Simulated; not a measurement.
All cells below were computed with PBE (plane-wave PAW, no spin polarisation, atoms fixed as given).

Question: Which of them gave these results: no gap, pressure 1.5 GPa, largest force 0.00 eV/Å, largest positive Bader charge +0.73 e?
A.
SrAg5 (420 eV, 7×7×8 mesh on the cell that ran, as a rule the primitive one, fermi-dirac 0.0348 eV)
Space group P6/mmm (No. 191). a = 5.747 Å, b = 5.747 Å, c = 4.433 Å, α = 90.00°, β = 90.00°, γ = 120.00°
```csv
atom,site,symmetry,x,y,z
Ag,2c,-6m2,0.3333,0.6667,0.0000
Sr,1a,6/mmm,0.0000,0.0000,0.0000
Ag,3g,mmm,0.5000,0.0000,0.5000
```
B.
ScBi (420 eV, 8×8×6 mesh on the cell that ran, as a rule the primitive one, fermi-dirac 0.1 eV)
```
Sc Bi
1.0
     4.30911    0.00000    0.00000
     0.00000    4.30911    0.00000
     0.00000    0.00000    5.35107
Sc Bi
1 1
Cartesian
  2.1546 2.1546 2.6755
  0.0000 0.0000 0.0000
```
C.
NaTl (420 eV, 8×8×8 mesh on the cell that ran, as a rule the primitive one, fermi-dirac 0.1 eV)
```cif
data_structure
_symmetry_space_group_name_H-M 'Fd-3m:1'
_symmetry_Int_Tables_number 227
_cell_length_a 7.5112
_cell_length_b 7.5112
_cell_length_c 7.5112
_cell_angle_alpha 90.000
_cell_angle_beta 90.000
_cell_angle_gamma 90.000
_cell_volume 423.76
loop_
_atom_site_label
_atom_site_type_symbol
_atom_site_symmetry_multiplicity
_atom_site_Wyckoff_symbol
_atom_site_fract_x
_atom_site_fract_y
_atom_site_fract_z
_atom_site_occupancy
Na1 Na 8 b 0.75000 0.75000 0.75000 1
Tl1 Tl 8 a 0.00000 0.00000 0.00000 1
```

Answer: C. The others gave ScBi: no gap, -9.6 GPa; SrAg5: no gap, 4.5 GPa.

Origins: ScBi, a known structure type with other elements, at an estimated volume; SrAg5, a known structure type with other elements, at an estimated volume; NaTl, a database entry at a rescaled volume. Caveats for one or more cells: many states at the Fermi level without spin polarisation, so a magnetic state may lie lower.

Time and hardware: 3 timed runs behind this (inputs of 2 to 6 atoms) took 14 to 57 s of wall time each, on one thread (processor not recorded). The program was a development build.
